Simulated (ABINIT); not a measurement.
# MgTe (P6_3mc) in ABINIT: notebook, part 2 of 2

ABINIT 10.8.3 (patched build).

### Step 3. Relaxation of cell and atoms, PBEsol

Input file run.abi:

```
# Pseudopotentials
pp_dirpath "./"
pseudos "Te.GGA_PBE-JTH.xml, Mg.GGA_PBE-JTH.xml"

# Structure
acell 3*1.0
rprim
     8.5415620833     0.0000000000     0.0000000000
    -4.2707810417     7.3972097521     0.0000000000
     0.0000000000     0.0000000000    13.8516924935
ntypat 2
znucl 52 12
natom 4
typat 1 1 2 2
xcart
     2.2600000002     1.3048116082     6.4870500000
    -0.0000000002     2.6096232169     2.8220500000
     2.2600000002     1.3048116082     3.6650000000
    -0.0000000002     2.6096232169     0.0000000000 Angstrom
chkprim 0
chksymtnons 0
tolsym 1.0e-6

# Plane-wave basis
ecut 19.0
pawecutdg 38.0
pawxcdev 0

# k points
kptopt 1
ngkpt 6 6 3
nshiftk 1
shiftk 0.0 0.0 0.0

# Exchange and correlation
ixc -116133

# Bands and occupations
nband 20
occopt 3
tsmear 0.05 eV

# SCF cycle
nstep 100
tolvrs 1.0e-9

# Output
iomode 3
prtwf 0
prtden 0
prteig 0
prtebands 0
enunit 1

# Relaxation
ionmov 2
ntime 60
tolmxf 0.0005
optcell 2
dilatmx 1.08
ecutsm 0.5
```

Potentials or basis: JTH PAW PBE v2.0.

Run with:

```console
$ abinit run.abi > log 2>&1
```

run.abo:

```text
.Version 10.8.3 of ABINIT
 Symmetries : space group P6_3 m c (#186); Bravais hP (primitive hexag.)
================================================================================
 Values of the parameters that define the memory need of the present run
     intxc =       0    ionmov =       2      iscf =      17    lmnmax =       8
     lnmax =       4     mgfft =      60  mpssoang =       2    mqgrid =    4152
     natom =       4  nloc_mem =       2    nspden =       1   nspinor =       1
    nsppol =       1      nsym =      12    n1xccc =       1    ntypat =       2
    occopt =       3   xclevel =       2
       mpw =        4395          nfft =       96000          nkpt =          14
 PAW method is used; the additional fine FFT grid is defined by:
   mgfftf=        90    nfftf =    262440
================================================================================
================================================================================

--------------------------------------------------------------------------------
------------- Echo of variables that govern the present computation ------------
--------------------------------------------------------------------------------
 -outvars: echo values of preprocessed input variables --------
            acell      1.0000000000E+00  1.0000000000E+00  1.0000000000E+00 Bohr
              amu      1.27600000E+02  2.43050000E+01
          chkprim           0
      chksymtnons           0
          dilatmx      1.08000000E+00
             ecut      1.90000000E+01 Hartree
           ecutsm      5.00000000E-01 Hartree
           enunit           1
           ionmov           2
              ixc     -116133
         kptrlatt        6    0    0      0    6    0      0    0    3
          kptrlen      4.15550775E+01
            natom           4
            nband          20
            ngfft          40      40      60
          ngfftdg          54      54      90
             nkpt          14
            nstep         100
             nsym          12
            ntime          60
           ntypat           2
           occopt           3
          optcell           2
        pawecutdg      3.80000000E+01 Hartree
         pawxcdev           0
           prtden           0
        prtebands           0
           prteig           0
            prtwf           0
            rprim      8.5415620833E+00  0.0000000000E+00  0.0000000000E+00
                      -4.2707810417E+00  7.3972097521E+00  0.0000000000E+00
                       0.0000000000E+00  0.0000000000E+00  1.3851692493E+01
          spgroup         186
           tolmxf      5.00000000E-04
           tolsym      1.00000000E-06
           tolvrs      1.00000000E-09
           tsmear      1.83746611E-03 Hartree
            typat      1  1  2  2
           useylm           1
           xangst      2.2599999992E+00  1.3048116088E+00  6.4870499975E+00
                       7.6331667927E-10  2.6096232163E+00  2.8220500000E+00
                       2.2599999992E+00  1.3048116088E+00  3.6649999975E+00
                       7.6331667927E-10  2.6096232163E+00  0.0000000000E+00
            xcart      4.2707810431E+00  2.4657365866E+00  1.2258747860E+01
                       1.4424594712E-09  4.9314731706E+00  5.3329016136E+00
                       4.2707810431E+00  2.4657365866E+00  6.9258462467E+00
                       1.4424594712E-09  4.9314731706E+00  0.0000000000E+00
             xred      6.6666666701E-01  3.3333333367E-01  8.8500000026E-01
                       3.3333333368E-01  6.6666666701E-01  3.8500000026E-01
                       6.6666666701E-01  3.3333333367E-01  5.0000000000E-01
                       3.3333333368E-01  6.6666666701E-01  0.0000000000E+00
            znucl       52.00000   12.00000

================================================================================

 chkinp: Checking input parameters for consistency.

================================================================================
[... 632 lines left out ...]

 cartesian coordinates (angstrom) at end:
    1      2.29159432232981     1.32305259976752     6.50266586558235
    2      0.00000000077399     2.64610519817892     2.81689216305166
    3      2.29159432232981     1.32305259976752     3.70692729235447
    4      0.00000000077399     2.64610519817892     0.02115358982376

 cartesian forces (hartree/bohr) at end:
    1      0.00000000000000    -0.00000000000000    -0.00017117522863
    2      0.00000000000000    -0.00000000000000    -0.00017117522863
    3      0.00000000000000     0.00000000000000     0.00017117522863
    4     -0.00000000000000     0.00000000000000     0.00017117522863
 frms,max,avg= 9.8828064E-05 1.7117523E-04   0.000E+00  0.000E+00 -4.146E-05 h/b

 cartesian forces (eV/Angstrom) at end:
    1      0.00000000000000    -0.00000000000000    -0.00880218416298
    2      0.00000000000000    -0.00000000000000    -0.00880218416298
    3      0.00000000000000     0.00000000000000     0.00880218416298
    4     -0.00000000000000     0.00000000000000     0.00880218416298
 frms,max,avg= 5.0819434E-03 8.8021842E-03   0.000E+00  0.000E+00 -2.132E-03 e/A
 length scales=  8.660971318818  8.660971318809 13.930205719712 bohr
              =  4.583188643094  4.583188643089  7.371547405061 angstroms
 Fermi (or HOMO) energy (eV) =  -2.91315   Average Vxc (eV)=  -7.98839
 Eigenvalues (   eV  ) for nkpt=  14  k points:
 kpt#   1, nband= 20, wtk=  0.00926, kpt=  0.0000  0.0000  0.0000 (reduced coord)
 -78.84382  -78.84381  -45.78673  -45.78625  -45.78463  -45.78463  -45.78457  -45.78457
 -14.42010  -13.79188   -7.41773   -4.69032   -4.69032   -4.18466   -4.18466   -4.10080
  -1.76487   -1.30657    1.07479    1.07479
 prteigrs : prtvol=0 or 1, do not print more k-points.

--- !EnergyTerms
iteration_state     : {dtset: 1, itime: 5, icycle: 1, }
comment             : Components of total free energy in Hartree
kinetic             :  1.18322703292306E+01
hartree             :  4.07120159748912E+01
xc                  : -1.04361653319134E+01
Ewald energy        : -5.89744553495836E+01
psp_core            :  8.61150284033175E+00
local_psp           : -1.14577029417652E+02
PAW spherical_terms : -2.08427404476187E+01
internal            : -1.43674601402315E+02
'-kT*entropy'       : -1.64684936820688E-13
total_energy        : -1.43674601402315E+02
total_energy_eV     : -3.90958507249575E+03
...

--- !EnergyTermsDC
iteration_state     : {dtset: 1, itime: 5, icycle: 1, }
comment             : '"Double-counting" decomposition of free energy'
band_energy         : -3.63265723218075E+01
Ewald energy        : -5.89744553495836E+01
psp_core            :  8.61150284033175E+00
xc_dc               : -4.20452058391983E+01
PAW spherical_terms : -1.49398756890284E+01
internal            : -1.43674606359286E+02
'-kT*entropy'       : -1.64684936820688E-13
total_energy_dc     : -1.43674606359286E+02
total_energy_dc_eV  : -3.90958520738182E+03
...

--- !EnergyTermsWithPAWCore
iteration_state     : {dtset: 1, itime: 5, icycle: 1, }
comment             : 'Components of total free energy, including PAW core contributions'
Total energy        : -1.39833778028605E+04
Total energy DC     : -1.39833778078175E+04
Total energy (eV)   : -3.80507094417115E+05
Total energy DC (eV): -3.80507094552001E+05
...

 rms coord change=  1.6568E-03   atom, delta coord (reduced):
     1        0.000000000000      0.000000000000     -0.002869626777
     2        0.000000000000      0.000000000000     -0.002869626777
     3        0.000000000000      0.000000000000      0.002869626777
     4        0.000000000000      0.000000000000      0.002869626777

 Cartesian components of stress tensor (hartree/bohr^3)
  sigma(1 1)=  4.27202870E-06  sigma(3 2)=  0.00000000E+00
  sigma(2 2)=  4.27202880E-06  sigma(3 1)=  0.00000000E+00
  sigma(3 3)= -2.28537437E-06  sigma(2 1)=  6.43495573E-14

-Cartesian components of stress tensor (GPa)         [Pressure= -6.1379E-02 GPa]
- sigma(1 1)=  1.25687424E-01  sigma(3 2)=  0.00000000E+00
- sigma(2 2)=  1.25687427E-01  sigma(3 1)=  0.00000000E+00
- sigma(3 3)= -6.72380354E-02  sigma(2 1)=  1.89322934E-09

== END DATASET(S) ==============================================================
================================================================================

 -outvars: echo values of variables after computation  --------
            acell      8.6609713188E+00  8.6609713188E+00  1.3930205720E+01 Bohr
           etotal     -1.4367460636E+02
            fcart      3.4975590665E-29 -1.0994057418E-28 -1.7117522863E-04
                       5.0520297627E-29 -4.0610701889E-28 -1.7117522863E-04
                       3.6141443687E-28  6.0579500059E-29  1.7117522863E-04
                      -4.4691032516E-28  4.5546809301E-28  1.7117522863E-04
            rprim      1.0000000000E+00  0.0000000000E+00  0.0000000000E+00
                      -5.0000000001E-01  8.6602540378E-01  0.0000000000E+00
                       0.0000000000E+00  0.0000000000E+00  1.0000000000E+00
           strten      4.2720287005E-06  4.2720288028E-06 -2.2853743727E-06
                       0.0000000000E+00  0.0000000000E+00  6.4349557300E-14
           xangst      2.2915943223E+00  1.3230525998E+00  6.5026658656E+00
                       7.7398761242E-10  2.6461051982E+00  2.8168921631E+00
                       2.2915943223E+00  1.3230525998E+00  3.7069272924E+00
                       7.7398761242E-10  2.6461051982E+00  2.1153589824E-02
             xred      6.6666666701E-01  3.3333333367E-01  8.8213037348E-01
                       3.3333333368E-01  6.6666666701E-01  3.8213037348E-01
                       6.6666666701E-01  3.3333333367E-01  5.0286962678E-01
                       3.3333333368E-01  6.6666666701E-01  2.8696267773E-03
 Calculation completed.
```

Results:

| Property | Result |
| --- | --- |
| Free energy | -3909.5852 eV |
| Relaxed volume | 33.52 Å³/atom |
| Relaxed cell | a = 4.583 Å, b = 4.583 Å, c = 7.372 Å, α = 90.00°, β = 90.00°, γ = 120.00° |
| Space group after relaxing (to 0.05 Å) | P6_3mc (No. 186) |
| Energy gained by relaxing | 7.0 meV/atom |
| Ionic steps | 5 |
| Pressure after relaxing | -0.1 GPa |
| Largest force after relaxing | 0.009 eV/Å |
| Band gap on the k mesh | 2.34 eV, direct |
| Valence electrons inside the program's atomic spheres | Te 3.21; Mg 8.20 |

Forces in eV/Å, atoms in the order of the input:
```
Te   0.000  0.000 -0.009
Te   0.000  0.000 -0.009
Mg   0.000  0.000  0.009
Mg   0.000  0.000  0.009
```

The path:
```
step  energy change (eV)  largest force (eV/Å)  pressure (GPa)  volume (Å³)
   1              0.0000                0.2290            1.24       129.69
   2             -0.0065                0.2042            1.08       130.18
   3             -0.0277                0.0077            0.06       133.63
   4             -0.0277                0.0066            0.04       133.70
   5             -0.0280                0.0088           -0.06       134.10
```

Final structure:
```cif
data_structure
_symmetry_space_group_name_H-M 'P 1'
_symmetry_Int_Tables_number 1
_cell_length_a 4.5832
_cell_length_b 4.5832
_cell_length_c 7.3715
_cell_angle_alpha 90.000
_cell_angle_beta 90.000
_cell_angle_gamma 120.000
_cell_volume 134.10
loop_
_atom_site_label
_atom_site_type_symbol
_atom_site_fract_x
_atom_site_fract_y
_atom_site_fract_z
_atom_site_occupancy
Te1 Te 0.66667 0.33333 0.88213 1
Te2 Te 0.33333 0.66667 0.38213 1
Mg1 Mg 0.66667 0.33333 0.50287 1
Mg2 Mg 0.33333 0.66667 0.00287 1
```

Caveat: the PAW data sets were made with another functional, which shifts forces and pressure a little; spin-orbit coupling is left out, which moves the levels of the heavy elements. As with any semilocal functional, this PBEsol gap is likely too small.
